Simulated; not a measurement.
## Where the states of ZrSi lie

```xyz
4
Lattice="1.8820 -4.9585 0.0000 1.8820 4.9585 0.0000 0.0000 0.0000 3.7480" Properties=species:S:1:pos:R:3 pbc="T T T"
Zr    1.8820    1.4439    2.8110
Zr    1.8820   -1.4439    0.9370
Si    1.8820    4.1889    2.8110
Si    1.8820   -4.1889    0.9370
```

The cell is COD entry 1530135, as deposited and not checked against the literature; nothing was relaxed.

All numbers below come from DFT, PBE, all-electron LAPW, scalar-relativistic.

The runs use a Γ-centred 9×9×9 k mesh, Fermi–Dirac smearing of 0.05 eV, basis error target 0.5 meV/atom, no spin polarisation.

States per eV and cell, averaged over 0.6 eV, from -10.0 to 2.4 eV, with energies (bin centres) from the Fermi level; empty bins are left out. The partial columns, the largest 5 alone, are projections on Löwdin-orthogonalised atomic shells (those that the program's projection atoms carry: the occupied ones and, for some elements, an empty d or f shell; other empty shells have no column), summed over atoms of an element. Weights on diffuse s and p shells depend on that basis and aren't pure angular character.

| E (eV) | total | Zr 4d | Si 3p | Si 3s | Zr 5s | Zr 4p |
| --- | --- | --- | --- | --- | --- | --- |
| -9.8 | 0.81 | 0.11 | 0.15 | 0.46 | 0.06 | 0.02 |
| -9.2 | 0.82 | 0.14 | 0.17 | 0.44 | 0.04 | 0.02 |
| -8.6 | 0.12 | 0.02 | 0.03 | 0.06 | 0.01 | 0.00 |
| -8.0 | 0.70 | 0.15 | 0.15 | 0.36 | 0.01 | 0.01 |
| -7.4 | 0.79 | 0.16 | 0.17 | 0.37 | 0.06 | 0.01 |
| -6.8 | 1.18 | 0.29 | 0.24 | 0.52 | 0.10 | 0.02 |
| -6.2 | 0.51 | 0.11 | 0.15 | 0.19 | 0.05 | 0.01 |
| -5.6 | 0.23 | 0.04 | 0.12 | 0.03 | 0.03 | 0.00 |
| -5.0 | 1.22 | 0.23 | 0.70 | 0.09 | 0.14 | 0.02 |
| -4.4 | 1.81 | 0.45 | 1.05 | 0.08 | 0.16 | 0.03 |
| -3.8 | 2.33 | 0.68 | 1.38 | 0.09 | 0.12 | 0.04 |
| -3.2 | 2.92 | 0.99 | 1.65 | 0.09 | 0.11 | 0.05 |
| -2.6 | 3.38 | 1.42 | 1.75 | 0.06 | 0.06 | 0.06 |
| -2.0 | 2.02 | 1.26 | 0.63 | 0.02 | 0.04 | 0.02 |
| -1.4 | 3.14 | 2.37 | 0.56 | 0.02 | 0.07 | 0.03 |
| -0.8 | 2.04 | 1.69 | 0.21 | 0.02 | 0.03 | 0.01 |
| -0.2 | 1.01 | 0.83 | 0.11 | 0.01 | 0.01 | 0.00 |
| 0.4 | 1.93 | 1.49 | 0.26 | 0.04 | 0.02 | 0.00 |
| 1.0 | 2.18 | 1.66 | 0.30 | 0.05 | 0.03 | 0.01 |
| 1.6 | 2.57 | 1.94 | 0.31 | 0.09 | 0.05 | 0.00 |
| 2.2 | 3.75 | 2.74 | 0.43 | 0.21 | 0.12 | 0.00 |

Which of the resolved shells contributes most within 0.3 eV of the Fermi level?

Zr 4d, with 81 % of all states there; Si 3p follows with 12 %.

Where is the centre of the filled Zr 4d states between -14 eV and the top of the filled states?

-2.68 eV from the Fermi level.

Time and hardware: the run behind this (4 atoms in its input) took 46 s on one thread (processor not recorded). Launch command: `dft run input.yaml --threads 1 --pin off --max-ram 3072MiB --backend cpu --events-out ev --progress --plain --runs-dir out`. The program was a development build.
